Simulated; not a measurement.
Crystal: ScBi.

```
CELL_PARAMETERS angstrom
0.00000 3.01210 3.01210
3.01210 0.00000 3.01210
3.01210 3.01210 0.00000
ATOMIC_POSITIONS crystal
Bi 0.00000 0.00000 0.00000
Sc 0.50000 0.50000 0.50000
```

The cell comes from a database or a generator and needn't be the stable form of this composition.

| Quantity | Value |
| --- | --- |
| Program | unnamed code |
| Task | single point |
| Functional | PBE |
| Potentials or basis | all-electron LAPW, scalar-relativistic |
| Cutoff | 205 eV (chosen from the basis error) |
| Basis error allowed | 0.001 eV/atom |
| k mesh | 8 × 8 × 8 |
| Occupations | fermi-dirac, width 0.05 eV |
| Spin | no spin polarisation |

On this cell: pressure 0.2 GPa; largest force zero by symmetry; band gap on the k mesh none (metal or under the smearing width).

The same run follows on a disturbed copy (atoms moved at random, drawn with an rms of 0.05 Å):

```
Bi Sc
1.0
     0.00000    3.01210    3.01210
     3.01210    0.00000    3.01210
     3.01210    3.01210    0.00000
Bi Sc
1 1
Direct
  0.99053 0.00036 0.00916
  0.50613 0.49497 0.49870
```

Q: What does the disturbed cell give?

A: The energy (extrapolated to zero smearing) moves by +4.0 meV/atom; pressure 0.3 GPa; largest force 0.271 eV/Å; band gap on the k mesh none (metal or under the smearing width).

Forces on the atoms (eV/Å):
```
Bi  -0.220  0.071  0.141
Sc   0.220 -0.071 -0.141
```

Stress tensor (GPa, compression positive):
```
 0.40  0.03  0.05
 0.03  0.25 -0.02
 0.05 -0.02  0.30
```

Caveats: spin-orbit coupling is left out, which moves the levels of the heavy elements.

Cost: of two timed runs behind this (PBE single point; inputs of 2 atoms), the shorter took 5 s of wall time and the longer 62 s, on one thread of Intel Xeon 6975P-C (Granite Rapids). Launch command: `dft run input.yaml --threads 1 --pin off --max-ram 3072MiB --backend cpu --events-out ev --progress --plain --runs-dir out`. The hosts were shared, so the times are rough. The program was a development build.
